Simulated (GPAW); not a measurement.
ScCd in GPAW: convergence with k mesh

ScCd:

```
Cd Sc
1.0
     3.52626    0.00000    0.00000
     0.00000    3.52626    0.00000
     0.00000    0.00000    3.52626
Cd Sc
1 1
Direct
  0.00000 0.00000 0.00000
  0.50000 0.50000 0.50000
```

The cell comes from a database or a generator and needn't be the stable form of this composition.

* Program: GPAW 26.7.0
* Task: convergence study
* Functional: PBE
* Potentials or basis: JTH PAW 2.0, PBE
* Cutoff: 600 eV
* Basis: pw
* k mesh: 2 × 2 × 2
* Occupations: fermi-dirac, width 0.05 eV
* Spin: no spin polarisation

These are the settings of the first run; the series varies k mesh, with any setting tied to it.

Hardware: 1 thread of AMD EPYC 9R14 (Zen 4) (shared host).

Task: The values tried are 2 × 2 × 2, 3 × 3 × 3, 4 × 4 × 4, 5 × 5 × 5, 6 × 6 × 6, 7 × 7 × 7, 8 × 8 × 8, 10 × 10 × 10, loosest first. From which on does the pressure stay within 0.1 GPa of the tightest run that finished?

Result: From 6 × 6 × 6 on.

| k mesh | energy less the tightest run, at zero smearing (meV/atom) | pressure (GPa) | SCF cycles | CPU time (s) | peak memory (GiB) |
| --- | --- | --- | --- | --- | --- |
| 2 × 2 × 2 | -49.98 | -0.35 | 14 | 4.1 | 0.15 |
| 3 × 3 × 3 | 74.00 | 0.95 | 15 | 4.5 | 0.15 |
| 4 × 4 × 4 | 66.39 | 1.05 | 17 | 6.6 | 0.15 |
| 5 × 5 × 5 | 5.66 | 1.02 | 13 | 5.6 | 0.15 |
| 6 × 6 × 6 | -7.22 | 0.84 | 16 | 9.4 | 0.16 |
| 7 × 7 × 7 | -0.49 | 0.89 | 14 | 8.7 | 0.16 |
| 8 × 8 × 8 | 1.33 | 0.91 | 15 | 13 | 0.17 |
| 10 × 10 × 10 | 0.00 | 0.92 | 15 | 19 | 0.19 |

Not settled before the last step: the energy (to 1 meV/atom). Meshes of other sizes hit other points, so gaps and Fermi surfaces needn't settle smoothly. The tightest run that finished is the yardstick and may itself not be fully converged.

Caveat, for the tightest run too: the program truncates these outside data sets.
